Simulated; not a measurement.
Where the states of TlBiTe2 lie

```yaml
crystal:
  lattice:
    - [2.26333, 1.30674, 7.70588]
    - [-2.26333, 1.30674, 7.70588]
    - [0.00000, -2.61347, 7.70588]
  atoms:
    - { symbol: Tl, position: [0.00000, 0.00000, 0.00000] }
    - { symbol: Bi, position: [0.50000, 0.50000, 0.50000] }
    - { symbol: Te, position: [0.75000, 0.75000, 0.75000] }
    - { symbol: Te, position: [0.25000, 0.25000, 0.25000] }
```

The cell is COD entry 2310403, as deposited and not checked against the literature; nothing was relaxed. Its inner coordinates are ideal values, not refined ones.

Spin–orbit coupling is left out, though it moves levels of the heavy atoms by tenths of an eV or more.

Level of theory: DFT, PBE, all-electron LAPW, scalar-relativistic.

The runs use a Γ-centred 10×10×10 k mesh, Fermi–Dirac smearing of 0.05 eV, basis error target 1 meV/atom, no spin polarisation.

States per eV and cell, averaged over 0.4 eV, from -5.7 to 3.7 eV, with energies (bin centres) from the valence-band top; empty bins are left out. The partial columns, the largest 4 alone, are projections on Löwdin-orthogonalised atomic shells (those that the program's projection atoms carry: the occupied ones and, for some elements, an empty d or f shell; other empty shells have no column), summed over atoms of an element. Weights on diffuse s and p shells depend on that basis and aren't pure angular character.

```tsv
E (eV)	total	Te 5p	Bi 6p	Tl 6p	Tl 6s
-5.6	0.83	0.23	0.02	0.01	0.45
-5.2	0.05	0.01	0.00	0.00	0.02
-4.8	0.26	0.13	0.08	0.04	0.00
-4.4	1.20	0.62	0.38	0.15	0.02
-4.0	1.90	0.98	0.63	0.18	0.05
-3.6	2.40	1.29	0.80	0.19	0.06
-3.2	3.27	1.84	1.03	0.25	0.07
-2.8	3.66	2.11	1.05	0.29	0.10
-2.4	2.98	1.89	0.62	0.30	0.07
-2.0	3.70	2.57	0.51	0.39	0.08
-1.6	3.66	2.85	0.23	0.33	0.08
-1.2	3.23	2.57	0.18	0.17	0.13
-0.8	2.75	1.77	0.28	0.13	0.42
-0.4	0.98	0.60	0.10	0.03	0.19
0.4	0.18	0.02	0.07	0.06	0.00
0.8	3.00	0.54	1.41	0.70	0.03
1.2	4.14	1.01	2.00	0.76	0.06
1.6	3.11	1.02	1.42	0.38	0.09
2.0	2.49	0.93	1.10	0.23	0.09
2.4	1.27	0.51	0.54	0.10	0.06
2.8	0.79	0.33	0.33	0.06	0.04
3.2	0.68	0.06	0.03	0.19	0.00
3.6	3.03	0.36	0.11	1.16	0.00
```

(1) Which of the resolved shells contributes most in the top eV of the valence band?

Results:

(1) Te 5p, with 64 % of all states there; Tl 6s follows with 16 %.

Time and hardware: the run behind this (4 atoms in its input) took 3.9 min of wall time on one thread of Arm Neoverse V1. Command: `dft run input.yaml --threads 1 --pin off --max-ram 3072MiB --backend cpu --events-out ev --progress --plain --runs-dir out`. The host was shared with other jobs. The program was a development build.
